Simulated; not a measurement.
# Sn: the effect of target pressure

The system is Sn.

```xyz
1
Lattice="-1.8947 1.8947 1.8947 1.8947 -1.8947 1.8947 1.8947 1.8947 -1.8947" Properties=species:S:1:pos:R:3 pbc="T T T"
Sn    0.0000    0.0000    0.0000
```

This isn't the form of Sn at room conditions, which is tetragonal (white tin).

Alike in all runs:

- Program: an electronic-structure code
- Task: relaxation of cell and atoms
- Functional: PBEsol
- Potentials or basis: all-electron LAPW, scalar-relativistic
- Basis error allowed: 0.001 eV/atom
- k mesh: 10 × 10 × 10
- Occupations: fermi-dirac, width 0.05 eV
- Spin: no spin polarisation

Each run relaxes the cell or the atoms first.

| target pressure | relaxed volume (Å³/atom) |
| --- | --- |
| 0 GPa | 25.98 |
| 5 GPa | 24.08 |
| 10 GPa | ? |
| 20 GPa | 21.04 |
| 30 GPa | 19.80 |

What does the run with target pressure 10 GPa give?

Relaxed volume 22.79 Å³/atom.

Worked out: In Murnaghan's law V^(-B') rises as a straight line in P. The other rows fit best with B' = 4.6, V0 = 25.98 Å³/atom and B0 = 56 GPa, which gives 22.79 Å³/atom at 10 GPa, against the run's 22.79.

Caveats: the volume moved by over 15 % (some runs).

Time and hardware: 5 timed runs behind this (PBEsol cell relaxation) needed 4.9 to 8.3 s of wall time each (median 7.4 s), on one thread of Intel Xeon 6975P-C (Granite Rapids). Launch command: `dft run input.yaml --threads 1 --pin off --max-ram 3072MiB --backend cpu --events-out ev --progress --plain --runs-dir out`. The hosts were shared, and the program was a development build.
